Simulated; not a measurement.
Two inputs for Mg2TiO4

Cell: a Materials Project structure (computed, not necessarily an observed phase), atoms as given.

```cif
data_Mg2TiO4
_symmetry_space_group_name_H-M 'Imma'
_symmetry_Int_Tables_number 74
_cell_length_a 6.0108
_cell_length_b 6.0305
_cell_length_c 8.5331
_cell_angle_alpha 90.000
_cell_angle_beta 90.000
_cell_angle_gamma 90.000
loop_
_atom_site_label
_atom_site_type_symbol
_atom_site_symmetry_multiplicity
_atom_site_Wyckoff_symbol
_atom_site_fract_x
_atom_site_fract_y
_atom_site_fract_z
Mg1 Mg 4 e 0.0000 0.2500 0.1358
Mg2 Mg 4 d 0.2500 0.7500 0.2500
Ti Ti 4 b 0.5000 0.5000 0.0000
O7 O 8 i 0.7759 0.7500 0.4985
O9 O 8 h 0.0000 0.5150 0.2726
```

One atom of each set is listed; the run and its k-mesh use a cell of 14 atoms with edges of 6.03, 6.03, 6.03 Å.

Reference run. Level of theory: DFT, PBE, plane waves and PAW, scalar-relativistic, 420 eV cutoff, Γ-centred 5×5×5 k-points, Fermi–Dirac smearing 0.02 eV.

(1) The input is changed as follows: `scf.n_extra_bands`: not typed → 8; `kpoints.mp_grid.grid`: [5, 5, 5] → [8, 8, 8]; `basis.ecutwfc`: not typed → 200 eV. What happens to V_zz (10²¹ V/m²) and η?

Results:

(1) 

| site | V_zz reference | η reference | V_zz changed | η changed |
| --- | --- | --- | --- | --- |
| Mg1 | 0.45 | 0.74 | 0.40 | 0.52 |
| Mg2 | 1.02 | 0.45 | 0.96 | 0.41 |
| Ti | -5.87 | 0.34 | -3.71 | 0.50 |
| O7 | -2.77 | 0.22 | -1.76 | 0.50 |
| O9 | 0.79 | 0.17 | 0.45 | 0.56 |

The largest change of V_zz is on Ti, from -5.87 to -3.71. In per cent, |V_zz| changes by -5 on Mg, -37 on Ti, -43 to -37 on O (all sites that start above 0.5). Where |V_zz| stays above 0.1, η moves most on O9, from 0.17 to 0.56. At these positions the changed run has forces up to 1.4 eV/Å, so its atoms aren't at their own equilibrium. SCF iterations: 8 and 10. New warnings: cutoff below recommended. In the changed run the cutoff of 200 eV lies below the one recommended for these PAW files, so its values aren't converged ones.

Cost: of two timed runs behind this (inputs of 14 atoms), the shorter needed 11 s of wall time and the longer 15 s, on one thread of Intel Xeon 6975P-C (Granite Rapids). Launch command: `dft run input.yaml --threads 1 --pin off --max-ram 2560MiB --backend cpu --events-out ev --progress --plain --runs-dir out`. The hosts were shared with other jobs. The program was a development build.
